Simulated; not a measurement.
Space group Fm-3m (No. 225). a = 4.281 Å, b = 4.281 Å, c = 4.281 Å, α = 90.00°, β = 90.00°, γ = 90.00°
| atom | site | symmetry | x | y | z |
| --- | --- | --- | --- | --- | --- |
| Ti | 4a | m-3m | 0.0000 | 0.0000 | 0.0000 |
| O | 4b | m-3m | 0.5000 | 0.0000 | 0.0000 |

Equation of state of this TiO structure (not necessarily the ground state), with shape and atoms relaxed at each volume where symmetry leaves them free. It has no gap at any of these volumes. Level of theory: DFT PBE, scalar-relativistic, plane waves, PAW.

Cutoff 420 eV; k points 16×16×16 on the computed 2-atom cell (Γ-centred); Gaussian smearing, width 0.10 eV; no spin polarisation.

| V (Å³/atom) | E − E(largest V) (meV/atom) | P (GPa) |
| --- | --- | --- |
| 8.633 | 65.22 | 37.65 |
| 8.927 | 7.32 | 25.77 |
| 9.221 | -30.45 | 15.71 |
| 9.516 | -51.19 | 7.19 |
| 9.810 | -57.52 | -0.04 |
| 10.104 | -51.60 | -6.17 |
| 10.398 | -35.29 | -11.38 |
| 10.791 | 0.00 | -17.12 |

Fit a third-order Birch–Murnaghan equation to E(V).

V0 = 9.81 Å³/atom, B0 = 222 GPa, B0' = 4.4.

Spin polarisation was left out, and a magnetic state may lie lower.

Cost: 8 runs of about 0.3 core-minutes in all, on Intel Xeon 6975P-C (Granite Rapids) (shared hosts).